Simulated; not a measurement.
Wanted: the native input for a run.

| Item | Value |
| --- | --- |
| Task | band structure |
| Functional | revPBE |
| Potentials or basis | built-in PAW |
| Cutoff | 420 eV (not typed: the program's choice for these potentials) |
| k mesh | 10 × 10 × 10 |
| Occupations | fermi-dirac, width 0.05 eV |
| Spin | collinear spin, ferromagnetic start |
| Starting moments | [3.0, 0.0, 0.0] μB |
| Path | [["G", "L", "B1"], ["B", "Z", "G", "X"], ["Q", "F", "P1", "Z"], ["L", "P"]] |
| Points for each segment of the path | 14 |

FeO2:

```xyz
3
Lattice="1.4959 0.8636 4.9211 -1.4959 0.8636 4.9211 0.0000 -1.7273 4.9211" Properties=species:S:1:pos:R:3 pbc="T T T"
Fe    0.0000    0.0000    7.3817
O     0.0000    0.0000    3.4264
O     0.0000    0.0000   11.3371
```

The cell comes from a database or a generator and needn't be the stable form of this composition.

One way to write it, as run:

input.yaml

```yaml
crystal:
  lattice:
    - [1.4958539147, 0.8636316603, 4.9211385085]
    - [-1.4958539147, 0.8636316603, 4.9211385085]
    - [0.0, -1.7272633207, 4.9211385085]
  atoms:
    - { symbol: Fe, position: [0.5, 0.5, 0.5], spin: 3.0 }
    - { symbol: O, position: [0.232084, 0.232084, 0.232084] }
    - { symbol: O, position: [0.767916, 0.767916, 0.767916] }
hamiltonian:
  xc: revpbe
  pseudopotentials: { kind: paw }
magnetization:
  spin_polarized: true
kpoints:
  mp_grid: { grid: [10, 10, 10] }
  band_path:
    path:
      - [[0.0, 0.0, 0.0], [0.5, 0.0, 0.0], [0.5, 0.1871988283, -0.1871988283]]
      - [[0.8128011717, 0.5, 0.1871988283], [0.5, 0.5, 0.5], [0.0, 0.0, 0.0], [0.3435994141, 0.0, -0.3435994141]]
      - [[0.6564005859, 0.3435994141, 0.0], [0.5, 0.5, 0.0], [0.6564005859, 0.6564005859, 0.1871988283], [0.5, 0.5, 0.5]]
      - [[0.5, 0.0, 0.0], [0.8128011717, 0.3435994141, 0.3435994141]]
    npoints: 14
scf:
  occupations: { method: fermi_dirac, width: 0.05 }
  n_extra_bands: 7
output:
  forces: true
  stress: true
  eigenvalues: true
  fatbands: true
```

Potentials or basis: built-in PAW.

Command:

```console
$ dft run input.yaml --threads 2 --pin off --max-ram 5632MiB --backend cpu --events-out ev --progress --plain --runs-dir out
```

It gave:

| Item | Value |
| --- | --- |
| Pressure | -16.3 GPa |
| Largest force | 1.122 eV/Å |
| Band gap on the k mesh | none (metal or under the smearing width) |
| Net moment | 2.00 μB per cell |
| Absolute moment | 2.06 μB per cell |
| Site moments | Fe +1.76; O +0.03 μB |

Caveat: so large a pressure means that the cell lies far from this level's equilibrium, or that cutoff or potentials fall short; the pressure holds a Pulay correction of +0.6 GPa for the finite cutoff; a cell with one magnetic atom can't hold antiferromagnetic order, which such compounds often take; semilocal functionals often make such compounds metallic where correlation or magnetic order opens a gap, which also shifts bond lengths; the PAW data sets come from PBE, with cores solved anew for the run's functional, which leaves a small shift of forces and pressure; forces of over 1 eV/Å show positions far from the minimum, so gaps and moduli don't describe the material at rest.

Wall time 28 s on 2 threads of Intel(R) Xeon(R) Processor @ 2.50GHz (Skylake/Cascade Lake), on a shared host, peak memory 0.45 GiB.
